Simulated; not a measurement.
# How much do the gradients of MoS₂ depend on the method?

Cell: a Materials Project structure (computed, not necessarily an observed phase), ions relaxed with PBE at fixed cell.

```cif
data_MoS2
_symmetry_space_group_name_H-M 'P6_3/mmc'
_symmetry_Int_Tables_number 194
_cell_length_a 3.1854
_cell_length_b 3.1854
_cell_length_c 13.1784
_cell_angle_alpha 90.000
_cell_angle_beta 90.000
_cell_angle_gamma 120.000
loop_
_atom_site_label
_atom_site_type_symbol
_atom_site_symmetry_multiplicity
_atom_site_Wyckoff_symbol
_atom_site_fract_x
_atom_site_fract_y
_atom_site_fract_z
Mo Mo 2 b 0.0000 0.0000 0.2500
S S 4 f 0.3333 0.6667 0.3684
```

One atom of each set is listed.

First run. All values are calculated (DFT, PBE, plane waves and PAW, scalar-relativistic, collinear spin, 420 eV cutoff, Γ-centred 11×11×3 k-points, Fermi–Dirac smearing 0.02 eV), not measured. Start moments as typed (μB): 2 on each Mo, none on the rest.

| site | V_zz (10²¹ V/m²) | η |
| --- | --- | --- |
| Mo | -7.65 | 0.00 |
| S | -5.59 | 0.00 |

Second run. The same atoms and settings, except that the functional is r2SCAN and the cutoff is 500 eV.

Q: Given the first result, estimate the second.

A: 

```
site   V_zz     η  change of V_zz
  Mo  -7.73  0.00           -0.08
   S  -5.63  0.00           -0.04
```

The largest change of V_zz is on Mo, from -7.65 to -7.73. In per cent, |V_zz| changes by +1 on Mo, +1 on S (all sites that start above 0.5).

Without spin–orbit coupling (the program notes it for Mo) the gradients can shift by some per cent, and by up to a factor of two, as the program warns. The start moments die out, and the run ends without spin.
For the second run: The program didn't check the stability of this electronic state in full, so a lower one may lie near.

Of two timed runs behind this (inputs of 6 atoms), the shorter needed 8.4 s of wall time and the longer 12 s, on 4 threads of Intel Xeon 6975P-C (Granite Rapids). Launch command: `dft run input.yaml --threads 4 --pin off --max-ram 8192MiB --backend cpu --events-out ev --progress --plain --runs-dir out`. The hosts were shared with other jobs. The program was a development build.
